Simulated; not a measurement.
# Ba2MgB6O12 — field gradients at the nuclei

The cell is a measured structure from the Crystallography Open Database (COD) whose atoms were relaxed with PBE, the cell held.

```cif
data_Ba2MgB6O12
_symmetry_space_group_name_H-M 'R-3:H'
_symmetry_Int_Tables_number 148
_cell_length_a 7.0940
_cell_length_b 7.0940
_cell_length_c 16.7210
_cell_angle_alpha 90.000
_cell_angle_beta 90.000
_cell_angle_gamma 120.000
loop_
_atom_site_label
_atom_site_type_symbol
_atom_site_symmetry_multiplicity
_atom_site_Wyckoff_symbol
_atom_site_fract_x
_atom_site_fract_y
_atom_site_fract_z
Ba Ba 6 c 0.0000 0.0000 0.7898
Mg Mg 3 a 0.0000 0.0000 0.0000
B B 18 f 0.8312 0.0557 0.4117
O10 O 18 f 0.9005 0.5705 0.4131
O16 O 18 f 0.7838 0.8369 0.4114
```

One atom of each set is listed; the run and its k-mesh use a cell of 21 atoms with edges of 6.92, 6.92, 6.92 Å.

Method: Kohn–Sham DFT, PBE, plane waves and PAW, scalar-relativistic, 420 eV cutoff, Γ-centred 4×4×4 k-points, Fermi–Dirac smearing 0.02 eV.

C_Q = eQV_zz/h, which is 24.18 MHz for Q = 1 b and V_zz = 10²¹ V/m²; η = (V_xx − V_yy)/V_zz.

¹³⁷Ba: I = 3/2, Q = 236.0 mb; 25Mg: I = 5/2, Q = 199.4 mb; ¹¹B: I = 3/2, Q = 40.59 mb; ¹⁷O: I = 5/2, Q = -25.58 mb. Q values from Pyykkö, Mol. Phys. 116, 1328 (2018).

| site | atoms | first shell | V_xx, V_yy, V_zz (10²¹ V/m²) | η | C_Q (MHz) |
| --- | --- | --- | --- | --- | --- |
| Ba | 2 | 9 O at 2.75–2.89 Å | -3.14, -3.14, 6.28 | 0.00 | 35.8 |
| Mg | 1 | 6 O at 2.14 Å | 0.34, 0.34, -0.68 | 0.00 | -3.29 |
| B | 6 | 3 O at 1.33–1.41 Å | -0.39, -2.03, 2.42 | 0.68 | 2.38 |
| O10 | 6 | 1 B at 1.33 Å, 1 Mg at 2.14 Å, angle 121°; also 2 Ba at 2.75–2.88 Å | 2.02, 4.19, -6.21 | 0.35 | 3.84 |
| O16 | 6 | 2 B at 1.41 Å, angle 124°; also 1 Ba at 2.89 Å | -2.19, -5.61, 7.80 | 0.44 | -4.82 |

An axis of threefold or higher order runs through Ba and Mg, so V_zz lies along it and η is zero. At B V_zz stands upright on the plane through its three neighbours (within 2°). At O16 V_zz runs parallel to the line that joins its two neighbours (within 1°).

Without spin–orbit coupling (the program notes it for Ba) the gradients can shift by some per cent, and by up to a factor of two, as the program warns.

The relaxation (8 steps) took 1.9 min of wall time (1.9 min of CPU time) and 0.63 GiB at its peak, on 1 thread of Arm Neoverse V2 (aarch64; 8 cores open to the job, memory cap 2.5 GiB, no GPU), a shared host with a load of 0.2 a core.
